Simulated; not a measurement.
Space group P-6m2 (No. 187). a = 3.146 Å, b = 3.146 Å, c = 16.953 Å, α = 90.00°, β = 90.00°, γ = 120.00°
| atom | site | symmetry | x | y | z |
| --- | --- | --- | --- | --- | --- |
| W | 1c | -6m2 | 0.3333 | 0.6667 | 0.0000 |
| S | 2i | 3m. | 0.6667 | 0.3333 | 0.9076 |

Equation of state of this WS2 structure (not necessarily the ground state), with shape and atoms relaxed at each volume where symmetry leaves them free. Method: DFT PBEsol, scalar-relativistic, plane waves, PAW.

Plane waves to 420 eV, a k mesh through Γ of 12×12×2 on the computed 3-atom cell and Gaussian smearing (0.02 eV); no spin polarisation.

```tsv
V (Å³/atom)	E − E(largest V) (meV/atom)	P (GPa)	gap on mesh (eV)
45.525	0.00	-0.03	1.93
46.978	0.00	-0.02	1.93
48.431	-0.01	-0.01	1.94
49.884	0.00	-0.04	1.93
51.337	0.00	-0.04	1.93
```

Question: Fit a third-order Birch–Murnaghan equation to E(V).

Answer: V0 = 48.74 Å³/atom, B0 = 0 GPa, B0' = -0.4. B0' is unusual or poorly fixed by this range.

Spin-orbit coupling is left out, which matters for the bands of heavy elements. The cell holds layers, and where no dispersion correction was added their binding is poorly described.

This form isn't the usual stable structure of the compound.

Wall times with 3 atoms in the input, where recorded: PBEsol cell relaxation, 12 s on 4 threads of Arm Neoverse V2; PBEsol fixed-volume relaxation (4 runs), 38 to 47 s each on one thread of Intel Xeon Platinum 8375C (Ice Lake). This isn't a like-for-like benchmark. The hosts were shared, so the times are rough. The program was a development build.
